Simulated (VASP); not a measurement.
# InAs (P6_3mc) in VASP: a series of runs

Runs on InAs. Level: LDA. Tasks: relaxation of shape and atoms at fixed volume.

Program: VASP 6.6.1. These are calculated values, not measurements. Logs are shortened: lines on timing, memory, paths and dates and some standing lists are left out, and cuts for length are marked.

**1. The undisturbed crystal**

It takes space group P6_3mc (No. 186, hexagonal). Conventional cell: a = 4.311 Å, b = 4.311 Å, c = 7.089 Å, α = 90.00°, β = 90.00°, γ = 120.00°. In (site symmetry 3m) is surrounded by 4 As at 2.64 to 2.65 Å. Around As (site symmetry 3m) lie 4 In at 2.64 to 2.65 Å.

Measurements of this composition are mostly on another form, of space group No. 216.

**2. Relaxation of shape and atoms at fixed volume, LDA (a relaxed cell with its volume scaled by 1.04)**

The input, INCAR:

```
PREC = Accurate ; ENCUT = 600
EDIFF = 1E-7 ; ISMEAR = 0
SIGMA = 0.03 ; LREAL = False
LASPH = True ; NELM = 80
ALGO = Normal ; ISIF = 4
LWAVE = False ; LCHARG = False
IBRION = 2 ; NSW = 40
EDIFFG = -0.01
```

The input, KPOINTS:

```
regular mesh
0
Gamma
  9 9 5
```

The input, POSCAR:

```
InAs                                    
1.0
    4.3111735596      0.0000000000      0.0000000000
   -2.1555867798      3.7335858228      0.0000000000
    0.0000000000      0.0000000000      7.0867252874
  In              As            
     2     2
Direct
     0.6666666699999979    0.3333333300000021    0.5006085228552963
     0.3333333300000021    0.6666666699999979    0.0006085228552963
     0.6666666699999979    0.3333333300000021    0.8748914771446989
     0.3333333300000021    0.6666666699999979    0.3748914771446990
```

Potentials or basis: VASP PAW LDA potentials, release 64 (In_d, As).

Run with:

```sh
$ cat potpaw_LDA.64/In_d/POTCAR potpaw_LDA.64/As/POTCAR > POTCAR
$ mpirun -np 1 vasp_std > vasp.out
```

OUTCAR:

```text
PREC = Accurate
   ENCUT = 600
   EDIFF = 1E-7
   ISMEAR = 0
   LREAL = False
   LASPH = True
   NELM = 80
   ISIF = 4
   IBRION = 2
   NSW = 40
   EDIFFG = -0.01

 ion  position               nearest neighbor table
   1  0.667  0.333  0.501-   4 2.64   4 2.64   4 2.64   3 2.65
   2  0.333  0.667  0.001-   3 2.64   3 2.64   3 2.64   4 2.65
   3  0.667  0.333  0.875-   2 2.64   2 2.64   2 2.64   1 2.65
   4  0.333  0.667  0.375-   1 2.64   1 2.64   1 2.64   2 2.65

  LATTYP: Found a hexagonal cell.
 ALAT       =     4.3111735596
 C/A-ratio  =     1.6438042193

  Lattice vectors:

 A1 = (   4.3111735596,   0.0000000000,   0.0000000000)
 A2 = (  -2.1555867798,   3.7335858228,   0.0000000000)
 A3 = (   0.0000000000,   0.0000000000,   7.0867252874)

Analysis of symmetry for initial positions (statically):
=====================================================================
 Subroutine PRICEL returns:
 Original cell was already a primitive cell.

 Routine SETGRP: Setting up the symmetry group for a
 hexagonal supercell.

 Subroutine GETGRP returns: Found 12 space group operations
 (whereof  6 operations were pure point group operations)
 out of a pool of 24 trial point group operations.

The static configuration has the point symmetry C_3v.
 The point group associated with its full space group is C_6v.

Analysis of symmetry for dynamics (positions and initial velocities):
=====================================================================
 Subroutine PRICEL returns:
 Original cell was already a primitive cell.

 Routine SETGRP: Setting up the symmetry group for a
 hexagonal supercell.

 Subroutine GETGRP returns: Found 12 space group operations
 (whereof  6 operations were pure point group operations)
 out of a pool of 24 trial point group operations.

The dynamic configuration has the point symmetry C_3v.
 The point group associated with its full space group is C_6v.

 Subroutine INISYM returns: Found 12 space group operations
 (whereof  6 operations are pure point group operations),
 and found     1 'primitive' translations

----------------------------------------------------------------------------------------

                                     Primitive cell

  volume of cell :     114.0689

  direct lattice vectors                    reciprocal lattice vectors
     4.311173560  0.000000000  0.000000000     0.231955403  0.133919514  0.000000000
    -2.155586780  3.733585823  0.000000000     0.000000000  0.267839029  0.000000000
     0.000000000  0.000000000  7.086725287     0.000000000  0.000000000  0.141108899

  length of vectors
     4.311173560  4.311173560  7.086725287     0.267839029  0.267839029  0.141108899

  position of ions in fractional coordinates (direct lattice)
     0.666666670  0.333333330  0.500608523
     0.333333330  0.666666670  0.000608523
     0.666666670  0.333333330  0.874891477
     0.333333330  0.666666670  0.374891477

  ion indices of the primitive-cell ions
   primitive index   ion index
                 1           1
                 2           2
                 3           3
                 4           4

----------------------------------------------------------------------------------------

 KPOINTS: regular mesh

Automatic generation of k-mesh.
 Grid dimensions read from file:
 generate k-points for:    9    9    5

 Generating k-lattice:

  Cartesian coordinates                     Fractional coordinates (reciprocal lattice)
     0.025772823  0.014879946  0.000000000     0.111111111  0.000000000  0.000000000
     0.000000000  0.029759892  0.000000000     0.000000000  0.111111111  0.000000000
     0.000000000  0.000000000  0.028221780     0.000000000  0.000000000  0.200000000

  Length of vectors
     0.029759892  0.029759892  0.028221780

  Shift w.r.t. Gamma in fractional coordinates (k-lattice)
     0.000000000  0.000000000  0.000000000

 Subroutine IBZKPT returns following result:
 ===========================================

 Found     36 irreducible k-points:

 Following reciprocal coordinates:
            Coordinates               Weight
  0.000000  0.000000  0.000000      1.000000
  0.111111  0.000000  0.000000      6.000000
  0.222222  0.000000  0.000000      6.000000
  0.333333  0.000000  0.000000      6.000000
  0.444444  0.000000  0.000000      6.000000
  0.111111  0.111111  0.000000      6.000000
[... 16 lines left out ...]
  0.333333  0.222222  0.200000     24.000000
  0.333333  0.333333  0.200000      4.000000
 [... further k-points ...]
   k-points           NKPTS =     36   k-points in BZ     NKDIM =     36   number of bands    NBANDS=     22
   number of dos      NEDOS =    301   number of ions     NIONS =      4
   total plane-waves  NPLWV =  77760
   dimension x,y,z NGX =    36 NGY =   36 NGZ =   60
   dimension x,y,z NGXF=    72 NGYF=   72 NGZF=  120
   ions per type =               2   2
   NGX,Y,Z   is equivalent  to a cutoff of  13.88, 13.88, 14.08 a.u.
   NGXF,Y,Z  is equivalent  to a cutoff of  27.76, 27.76, 28.15 a.u.
 SYSTEM =  unknown system
   PREC   = accura    normal or accurate (medium, high low for compatibility)
   ISTART =      0    job   : 0-new  1-cont  2-samecut
   ICHARG =      2    charge: 1-file 2-atom 10-const
   ISPIN  =      1    spin polarized calculation?
   LNONCOLLINEAR =      F non collinear calculations
   LSORBIT =      F    spin-orbit coupling
   LASPH  =      T    aspherical Exc in radial PAW
   ENCUT  =  600.0 eV  44.10 Ry    6.64 a.u.   8.61  8.61 14.15*2*pi/ulx,y,z
   NELM   =     80;   NELMIN=  2; NELMDL= -5     # of ELM steps
   EDIFF  = 0.1E-06   stopping-criterion for ELM
   LREAL  =      F    real-space projection
   EDIFFG = -.1E-01   stopping-criterion for IOM
   NSW    =     40    number of steps for IOM
   IBRION =      2    ionic relax: 0-MD 1-quasi-New 2-CG
   NFREE  =      1    steps in history (QN), initial steepest desc. (CG)
   ISIF   =      4    stress and relaxation
   ISYM   =      2    0-nonsym 1-usesym 2-fastsym
   POTIM  = 0.5000    time-step for ionic-motion
   TEBEG  =    0.0;   TEEND  =   0.0 temperature during run
   PSTRESS=    0.0 pullay stress
   NELECT =      36.0000    total number of electrons
   NUPDOWN=      -1.0000    fix difference up-down
   EMIN   =  10.00;   EMAX   =-10.00  energy-range for DOS
   EFERMI =   0.00;   METHOD = LEGACY
   ISMEAR =     0;   SIGMA  =   0.03  broadening in eV -4-tet -1-fermi 0-gaus
   EFERMI_NEDOS =   21; number of points for ismear=-14 and -15
   IALGO  =     38    algorithm
   IMIX   =      4    mixing-type and parameters
     AMIX     =   0.40;   BMIX     =  1.00
     AMIX_MAG =   1.60;   BMIX_MAG =  1.00
  volume/ion in A,a.u.               =      28.52       192.44
  Fermi-wavevector in a.u.,A,eV,Ry     =   1.114602  2.106293 16.903037  1.242338
  Thomas-Fermi vector in A             =   2.251199
   LORBIT       =      0    0 simple, 1 ext, 2 COOP (PROOUT), +10 PAW based schemes
   GGA     = CA    functional components
   LHFCALC =     F    Hartree Fock is set to
   AEXX    =    0.0000 exact exchange contribution
   IVDW    =     0    specifies the selected vdW correction
   LEPSILON=     F    determine dielectric tensor
   LRPA    =     F    only Hartree local field effects (RPA)
 conjugate gradient relaxation of ions
 non-spin polarized calculation
 Gauss-broadening in eV      SIGMA  =   0.03
  energy-cutoff  :      600.00
  volume of cell :      114.07
 maximum number of plane-waves:      3835
 NGX is ok and might be reduce to    36
   NGX = 17   NGY = 17   NGZ = 29

 number of electron      35.9999994 magnetization

 Free energy of the ion-electron system (eV)
  ---------------------------------------------------
  ext. energy  EPLUGINS =         0.00000000
  ---------------------------------------------------
  free energy    TOTEN  =       -17.99396209 eV

  energy without entropy =      -17.99387850  energy(sigma->0) =      -17.99392030

 E-fermi :   4.0745     XC(G=0):  -9.2742

 val. band max:        4.0745248162   @ k =   0.0000   0.0000   0.0000
 cond. band min:       4.0745253011   @ k =   0.0000   0.0000   0.0000
 fundamental gap:      0.0000004849
 Fermi energy:         4.0745250656

 k-point     1 :       0.0000    0.0000    0.0000
  band No.  band energies     occupation
      1     -10.3872      2.00000
      2     -10.2743      2.00000
      3     -10.2699      2.00000
      4     -10.2699      2.00000
      5     -10.2519      2.00000
      6     -10.2519      2.00000
[... 14 lines left out ...]
     21       7.7233      0.00000
     22       7.7233      0.00000

 k-point     2 :       0.1111    0.0000    0.0000
  band No.  band energies     occupation
      1     -10.3938      2.00000
      2     -10.2854      2.00000
      3     -10.2697      2.00000
      4     -10.2656      2.00000
      5     -10.2465      2.00000
      6     -10.2464      2.00000
[... 14 lines left out ...]
     21       7.4736      0.00000
     22       7.9524      0.00000

 k-point     3 :       0.2222    0.0000    0.0000
  band No.  band energies     occupation
      1     -10.4099      2.00000
      2     -10.3221      2.00000
      3     -10.2603      2.00000
      4     -10.2558      2.00000
      5     -10.2330      2.00000
      6     -10.2326      2.00000
[... 14 lines left out ...]
     21       7.7631      0.00000
     22       8.2389      0.00000
[... 476 lines left out ...]
 k-point    23 :       0.3333    0.2222    0.2000
  band No.  band energies     occupation
      1     -10.4230      2.00000
      2     -10.4006      2.00000
      3     -10.2458      2.00000
      4     -10.2313      2.00000
      5     -10.2176      2.00000
      6     -10.2147      2.00000
[... 14 lines left out ...]
     21       7.4573      0.00000
     22       8.4214      0.00000

 k-point    24 :       0.3333    0.3333    0.2000
  band No.  band energies     occupation
      1     -10.4136      2.00000
      2     -10.4136      2.00000
      3     -10.2469      2.00000
      4     -10.2211      2.00000
      5     -10.2211      2.00000
      6     -10.2168      2.00000
[... 14 lines left out ...]
     21       7.2728      0.00000
     22       9.4562      0.00000

 [... further k-points ...]

------------------------ aborting loop because EDIFF is reached ----------------------------------------

  FORCE on cell =-STRESS in cart. coord.  units (eV):
  Direction    XX          YY          ZZ          XY          YZ          ZX
  --------------------------------------------------------------------------------------
  -------------------------------------------------------------------------------------
  Total       -1.5286218     -1.5286218     -1.5201978      0.0000000      0.0000000      0.0000000
  in kB      -21.4705606    -21.4705606    -21.3522405      0.0000000      0.0000000      0.0000000
  external PRESSURE =     -21.4311206 kB  Pullay stress =       0.0000000 kB

 VOLUME and BASIS-vectors are now :
 -----------------------------------------------------------------------------
  energy-cutoff  :      600.00
  volume of cell :      114.07
      direct lattice vectors                 reciprocal lattice vectors
     4.311173560  0.000000000  0.000000000     0.231955403  0.133919514  0.000000000
    -2.155586780  3.733585823  0.000000000     0.000000000  0.267839029  0.000000000
     0.000000000  0.000000000  7.086725287     0.000000000  0.000000000  0.141108899

 POSITION                                       TOTAL-FORCE (eV/Angst)
 -----------------------------------------------------------------------------------
      2.15559      1.24453      3.54768         0.000000      0.000000     -0.008673
     -0.00000      2.48906      0.00431         0.000000     -0.000000     -0.008673
      2.15559      1.24453      6.20012        -0.000000     -0.000000      0.008673
     -0.00000      2.48906      2.65675         0.000000     -0.000000      0.008673
 -----------------------------------------------------------------------------------
    total drift:                               -0.000011      0.000006      0.000679

  FREE ENERGIE OF THE ION-ELECTRON SYSTEM (eV)
  ---------------------------------------------------
  free  energy   TOTEN  =       -17.9939620880 eV

  energy  without entropy=      -17.9938785042  energy(sigma->0) =      -17.99392030

 reached required accuracy - stopping structural energy minimisation
```

Wall time 4 min (1 thread of AMD EPYC 7R43 (Zen 3), shared host); peak memory 0.24 GiB.

What came out:

```yaml
Free_energy: -17.9940 eV
Pressure_after_relaxing: -2.1 GPa
Largest_force_after_relaxing: 0.009 eV/Å
Band_gap_on_the_k_mesh: none (metal or under the smearing width)
```

Forces in eV/Å, atoms in the order of the input:
```
In   0.000  0.000 -0.009
In   0.000  0.000 -0.009
As   0.000  0.000  0.009
As   0.000  0.000  0.009
```

Final structure:
```
In As
1.0
     4.31117    0.00000    0.00000
    -2.15559    3.73359    0.00000
     0.00000    0.00000    7.08673
In As
2 2
Direct
  0.66667 0.33333 0.50061
  0.33333 0.66667 0.00061
  0.66667 0.33333 0.87489
  0.33333 0.66667 0.37489
```

Caveat: the relaxation stopped at its first step, so nothing moved.

**3. Relaxation of shape and atoms at fixed volume, LDA (a relaxed cell with its volume scaled by 1.06)**

INCAR is that of step 2.

KPOINTS is that of step 2.

Edit POSCAR of step 2 so:

```diff
@@ -2,5 +2,5 @@
 1.0
-    4.3111735596      0.0000000000      0.0000000000
-   -2.1555867798      3.7335858228      0.0000000000
-    0.0000000000      0.0000000000      7.0867252874
+    4.3386340042      0.0000000000      0.0000000000
+   -2.1693170021      3.7573672654      0.0000000000
+    0.0000000000      0.0000000000      7.1318648820
   In              As
```

Potentials or basis: VASP PAW LDA potentials, release 64 (In_d, As).

Run with:

```sh
$ cat potpaw_LDA.64/In_d/POTCAR potpaw_LDA.64/As/POTCAR > POTCAR
$ mpirun -np 1 vasp_std > vasp.out
```

Wall time 5.2 min (1 thread of AMD EPYC 7R43 (Zen 3), shared host); peak memory 0.24 GiB.

The run converged. Its results:

| Property | Result |
| --- | --- |
| Free energy | -17.9585 eV |
| Energy gained by relaxing | 0.0 meV/atom |
| Ionic steps | 2 |
| Pressure after relaxing | -3.0 GPa |
| Largest force after relaxing | 0.004 eV/Å |
| Band gap on the k mesh | none (metal or under the smearing width) |

Forces on the atoms (eV/Å):
```
In   0.000  0.000 -0.004
In   0.000  0.000 -0.004
As   0.000  0.000  0.004
As   0.000  0.000  0.004
```

Final structure:
```xyz
4
Lattice="4.3386 0.0000 0.0000 -2.1693 3.7573 0.0000 0.0000 0.0000 7.1321" Properties=species:S:1:pos:R:3 pbc="T T T"
In    2.1693    1.2524    3.5698
In    0.0000    2.5049    0.0037
As    2.1693    1.2524    6.2404
As    0.0000    2.5049    2.6744
```

Levels at points of the mesh, in eV from the Fermi level:
```
           k point  band 16  band 17  band 18  band 19  band 20  band 21
(0.00, 0.00, 0.00)    -0.63    -0.10     0.00     0.00     0.49     3.64
```
